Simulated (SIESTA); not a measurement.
Crystal: MgTe.

```
Te Mg
1.0
     4.52000    0.00000    0.00000
    -2.26000    3.91443    0.00000
     0.00000    0.00000    7.33000
Te Mg
2 2
Direct
  0.66667 0.33333 0.88500
  0.33333 0.66667 0.38500
  0.66667 0.33333 0.50000
  0.33333 0.66667 0.00000
```

Base run:

```yaml
Program: SIESTA 5.4.2
Functional: PBE
Potentials_or_basis: PseudoDojo 0.4 standard (PBE files)
Basis: DZP (energy shift 0.003 Ry; two zetas on semicore shells)
Grid_cutoff: 800 Ry
Energy_shift: 0.003 Ry
k_mesh: 7 × 7 × 4
Occupations: fermi-dirac, width 0.05 eV
Spin: no spin polarisation
```

Its results: band gap on the k mesh 2.54 eV, direct; pressure 2.9 GPa; largest force 0.276 eV/Å.

The run is repeated on the same cell with these changes: potentials or basis from PseudoDojo 0.4 standard (PBE files) to PseudoDojo 0.4 standard (PBE files, fully relativistic); spin from no spin polarisation to non-collinear spin, zero start, spin-orbit coupling. What comes out?

Band gap on the k mesh 2.31 eV, direct; pressure 3.0 GPa; net moment 0.00 μB per cell; largest force 0.275 eV/Å.

Spin-orbit coupling splits the band edges, which narrows the gap.

Caveats: the basis of atomic orbitals isn't converged, which shifts pressures, moduli and gaps; spin-orbit coupling is left out, which moves the levels of the heavy elements (some runs).

Wall times with 4 atoms in the input: PBE single point, 49 s; PBE band structure with spin-orbit coupling, 2.3 min. They ran on one thread of Arm Neoverse V1. Launch command of the longer: `siesta < MgTe.fdf > MgTe.out 2>&1`. This isn't a like-for-like benchmark. The hosts were shared with other jobs.
